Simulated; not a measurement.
## Au2S (Pn-3m)

Method: DFT PBEsol, scalar-relativistic, plane waves, PAW.

Cutoff 420 eV; k points 6×6×6 on the computed 6-atom cell (Γ-centred); Gaussian smearing, width 0.02 eV; no spin polarisation.

The structure is relaxed at this level of theory with its symmetry kept. Whether it is the stable form of this composition wasn't checked.

```yaml
crystal:
  lattice:
    - [5.23679, 0.00000, 0.00000]
    - [0.00000, 5.23679, 0.00000]
    - [0.00000, 0.00000, 5.23679]
  atoms:
    - { symbol: S, position: [0.00000, 0.00000, 0.00000] }
    - { symbol: S, position: [0.50000, 0.50000, 0.50000] }
    - { symbol: Au, position: [0.25000, 0.25000, 0.25000] }
    - { symbol: Au, position: [0.25000, 0.75000, 0.75000] }
    - { symbol: Au, position: [0.75000, 0.75000, 0.25000] }
    - { symbol: Au, position: [0.75000, 0.25000, 0.75000] }
```

Q: Formation energy from the elements' standard states (uncorrected)?

A: +0.007 eV/atom.

Q: Kohn–Sham band gap?

A: 1.91 eV, direct at Γ.

Q: Löwdin character of the top 1 eV of the valence band?

A: Au 5d 50 %, S 3p 25 %, Au 6s 23 %.

Q: Electron masses at the edge by Cartesian direction of the standard setting (m_e; degenerate bands sorted by energy; no spin-orbit coupling)?

A: x: 0.43, 0.12; y: 0.43, 0.12; z: 0.43, 0.12.

Q: Hole masses at the edge by Cartesian direction of the standard setting (m_e; degenerate bands sorted by energy; no spin-orbit coupling)?

A: x: 2.8, 2.8, 0.15; y: 2.8, 2.8, 0.15; z: 2.8, 2.8, 0.15.

Q: Bulk modulus?

A: 82 GPa.

Q: Its pressure derivative?

A: 5.2.

Q: Bader charges (e)?

A: S (2 in the cell) -0.24, Au (4 in the cell) 0.12.

Spin-orbit coupling is left out, which matters for the bands of heavy elements.

Cost: 8 runs of about 2.9 core-minutes in all, on Arm Neoverse V2 (shared hosts).